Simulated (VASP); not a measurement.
# CrB (Cmcm) in VASP: further runs, part 2 of 2

VASP 6.6.1. Earlier steps stand in the parts before.

## 6. Single point, PBEsol, collinear spin, ferromagnetic start

INCAR

```
ADDGRID = False ; ALGO = Normal
EDIFF = 1E-7 ; ENCUT = 550
GGA = PS ; ISIF = 2
ISMEAR = 1 ; ISPIN = 2
LASPH = True ; LCHARG = False
LMAXMIX = 4 ; LORBIT = 11
LREAL = False ; LWAVE = False
MAGMOM = 3 3 0 0 ; NBANDS = 27
NELM = 100 ; PREC = Accurate
SIGMA = 0.1
```

KPOINTS

```
k-points
0
Gamma
  15 15 14
```

POSCAR

```
CrB
1.0
    1.4845000000     -3.9290000000      0.0000000000
    1.4845000000      3.9290000000      0.0000000000
    0.0000000000      0.0000000000      2.9320000000
Cr B
2 2
Direct
    0.1445000000      0.8555000000      0.2500000000
    0.8555000000      0.1445000000      0.7500000000
    0.4350000000      0.5650000000      0.2500000000
    0.5650000000      0.4350000000      0.7500000000
```

Potentials or basis: VASP PAW PBE potentials, release 64 (Cr_pv, B).

Run with:

```sh
> cat potpaw_PBE.64/Cr_pv/POTCAR potpaw_PBE.64/B/POTCAR > POTCAR
> mpirun -np 1 vasp_std > vasp.out
```

OUTCAR:

```text
EDIFF = 1E-7
   ENCUT = 550
   GGA = PS
   ISIF = 2
   ISMEAR = 1
   ISPIN = 2
   LASPH = True
   LORBIT = 11
   LREAL = False
   NELM = 100
   PREC = Accurate

 Found    512 irreducible k-points:

 Following reciprocal coordinates:
            Coordinates               Weight
  0.000000  0.000000  0.000000      1.000000
  0.066667 -0.000000  0.000000      4.000000
  0.133333 -0.000000  0.000000      4.000000
  0.200000 -0.000000  0.000000      4.000000
  0.266667 -0.000000  0.000000      4.000000
  0.333333 -0.000000  0.000000      4.000000
   k-points           NKPTS =    512   k-points in BZ     NKDIM =    512   number of bands    NBANDS=     27
   number of dos      NEDOS =    301   number of ions     NIONS =      4
   total plane-waves  NPLWV =  24576
   dimension x,y,z NGX =    32 NGY =   32 NGZ =   24
   dimension x,y,z NGXF=    64 NGYF=   64 NGZF=   48
   ions per type =               2   2
[... 433 lines left out ...]

 [... further k-points ...]

------------------------ aborting loop because EDIFF is reached ----------------------------------------

  FORCE on cell =-STRESS in cart. coord.  units (eV):
  Direction    XX          YY          ZZ          XY          YZ          ZX
  --------------------------------------------------------------------------------------
  -------------------------------------------------------------------------------------
  Total       -3.5663754     -2.7092298     -2.8559757      0.0000000      0.0000000      0.0000000
  in kB     -167.0634507   -126.9112851   -133.7854527      0.0000000      0.0000000      0.0000000
  external PRESSURE =    -142.5867295 kB  Pullay stress =       0.0000000 kB

 VOLUME and BASIS-vectors are now :
 -----------------------------------------------------------------------------
  energy-cutoff  :      550.00
  volume of cell :       34.20
      direct lattice vectors                 reciprocal lattice vectors
     1.484500000 -3.929000000  0.000000000     0.336813742 -0.127258844  0.000000000
     1.484500000  3.929000000  0.000000000     0.336813742  0.127258844  0.000000000
     0.000000000  0.000000000  2.932000000     0.000000000  0.000000000  0.341064120

 POSITION                                       TOTAL-FORCE (eV/Angst)
 -----------------------------------------------------------------------------------
      1.48450      2.79352      0.73300         0.000000      0.025311     -0.000000
      1.48450     -2.79352      2.19900         0.000000     -0.025311      0.000000
      1.48450      0.51077      0.73300         0.000000      0.009064     -0.000000
      1.48450     -0.51077      2.19900         0.000000     -0.009064     -0.000000
 -----------------------------------------------------------------------------------
    total drift:                               -0.000000     -0.000000      0.000000

  FREE ENERGIE OF THE ION-ELECTRON SYSTEM (eV)
  ---------------------------------------------------
  free  energy   TOTEN  =       -36.7872965700 eV

  energy  without entropy=      -36.7873424291  energy(sigma->0) =      -36.78731186

 total charge

# of ion       s       p       d       tot
------------------------------------------
    1        0.340   6.428   4.322  11.090
    2        0.340   6.428   4.322  11.090
    3        0.694   1.260   0.000   1.954
    4        0.694   1.260   0.000   1.954
--------------------------------------------------
tot          2.069  15.377   8.643  26.089

 magnetization (x)

# of ion       s       p       d       tot
------------------------------------------
    1       -0.000  -0.000   0.000   0.000
    2       -0.000  -0.000   0.000   0.000
    3       -0.000  -0.000   0.000  -0.000
    4       -0.000  -0.000   0.000  -0.000
--------------------------------------------------
tot         -0.000  -0.000   0.000   0.000
```

OSZICAR:

```text
N       E                     dE             d eps       ncg     rms          rms(c)
DAV:   1     0.305568085358E+03    0.30557E+03   -0.16967E+04 55440   0.136E+03
DAV:   2    -0.293853093086E+02   -0.33495E+03   -0.31716E+03 55684   0.403E+02
DAV:   3    -0.436559639354E+02   -0.14271E+02   -0.13924E+02 62398   0.922E+01
DAV:   4    -0.438483532515E+02   -0.19239E+00   -0.19173E+00 65524   0.101E+01
DAV:   5    -0.438527877626E+02   -0.44345E-02   -0.43973E-02 71883   0.147E+00    0.350E+01
DAV:   6    -0.382567852456E+02    0.55960E+01   -0.38087E+01 68753   0.705E+01    0.137E+01
DAV:   7    -0.368333872870E+02    0.14234E+01   -0.10175E+01 64542   0.355E+01    0.419E+00
DAV:   8    -0.367975161779E+02    0.35871E-01   -0.56156E-01 64302   0.506E+00    0.173E+00
DAV:   9    -0.367880993320E+02    0.94168E-02   -0.46838E-02 66246   0.172E+00    0.647E-01
DAV:  10    -0.367872456480E+02    0.85368E-03   -0.68165E-03 63165   0.819E-01    0.215E-01
DAV:  11    -0.367872998046E+02   -0.54157E-04   -0.67824E-04 65763   0.181E-01    0.516E-02
DAV:  12    -0.367872963308E+02    0.34738E-05   -0.40066E-05 62026   0.500E-02    0.208E-02
DAV:  13    -0.367872972139E+02   -0.88311E-06   -0.80032E-06 63959   0.261E-02    0.105E-02
DAV:  14    -0.367872970457E+02    0.16821E-06   -0.57019E-07 66688   0.745E-03    0.318E-03
DAV:  15    -0.367872966108E+02    0.43489E-06   -0.10063E-07 35896   0.267E-03    0.768E-04
DAV:  16    -0.367872965700E+02    0.40811E-07   -0.13726E-08 29846   0.110E-03
   1 F= -.36787297E+02 E0= -.36787312E+02  d E =0.458591E-04  mag=     0.0000
```

Hardware: 1 thread of Intel Xeon Platinum 8488C (Sapphire Rapids), shared host.

These settings aren't checked as converged: the numbers below hold their error.

Results:

- Free energy: -36.7873 eV
- Pressure: -14.3 GPa
- Largest force: 0.025 eV/Å
- Band gap on the k mesh: none (metal or under the smearing width)
- Net moment: 0.00 μB per cell
- Valence electrons inside the program's atomic spheres: Cr 11.09; B 1.95

Caveat: the starting moments collapsed, and a magnetic state may lie lower; the PAW data sets were made with another functional, which shifts forces and pressure a little.
